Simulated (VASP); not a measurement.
Runs of VASP 6.6.1 on ZrPbO3. Symmetry: Pm-3m, No. 221, cubic system. The conventional cell has a = 4.209 Å, b = 4.209 Å, c = 4.209 Å, α = 90.00°, β = 90.00°, γ = 90.00°. Around Pb (site symmetry m-3m) lie 12 O at 2.98 Å. Zr (site symmetry m-3m) has 6 O at 2.10 Å as nearest neighbours. O (site symmetry 4/mmm) has 2 Zr at 2.10 Å as nearest neighbours. The cell is a database's computed one.

```csv
task,level,potentials or basis,spin,U,cell,k mesh,cutoff (eV),smearing,k-point spacing,other keys,gap on the mesh (eV),pressure (GPa)
single point,PBE+rVV10,"VASP PAW PBE potentials, release 64 (Pb_d, Zr_sv, O)",off,-,as given,6 × 6 × 6,520,gaussian 0.1 eV,-,-,2.23,-3.8
single point,RPBE,"VASP PAW PBE potentials, release 54 (Pb_d, Zr_sv, O)",off,-,as given,6 × 6 × 6,520,gaussian 0.05 eV,-,-,(b),1.0
electrostatic potential,r2SCAN+D4,"VASP PAW PBE potentials, release 64 (Pb_d_GW, Zr_sv_GW, O_GW)",off,-,volume scaled by 1.15,6 × 6 × 6,550,gaussian 0.1 eV,-,-,2.30,(c)
single point,PBEsol,"VASP PAW PBE potentials, release 64 (Pb_d_GW, Zr_sv_GW, O_GW)",off,-,as given,6 × 6 × 6,550,gaussian 0.05 eV,-,-,2.19,(a)
relaxation of cell and atoms,LDA+U,"VASP PAW LDA potentials, release 54 (Pb_d, Zr_sv, O)",off,Zr d U = 3 eV,relaxed,6 × 6 × 6,600,gaussian 0.05 eV,-,-,2.30,0.1
single point,TPSS,"VASP PAW PBE potentials, release 64 (Pb, Zr_sv, O)","SOC, no magnetisation",-,as given,-,500,gaussian 0.1 eV,0.3,KSPACING = 0.3; AMIX = 0.2,-,-5.2
```

Q: Estimate the missing entries.

A: (a) -7.7; (b) 2.36; (c) -21.6.

Caveats: spin-orbit coupling is left out, which as a rule narrows the gap of such compounds by several tenths of an eV (some runs); the PAW data sets were made with another functional, which shifts forces and pressure a little (some runs).

A k mesh can miss the band edges, and rows without SOC leave out spin-orbit coupling on Pb, Zr.

The runs don't all hold the same shells in valence.

Timing: 6 timed runs behind this (inputs of 5 atoms) took 31 s to 7.1 min of wall time each (median 49 s), on one MPI rank of Intel Xeon 6975P-C (Granite Rapids) or Intel Xeon Platinum 8488C (Sapphire Rapids). Of these: PBEsol single point, 31 s; RPBE single point, 44 s; LDA+U cell relaxation, 54 s; TPSS single point with spin-orbit coupling, 7.1 min. Each time covers all that its run computed. The hosts were shared with other jobs.
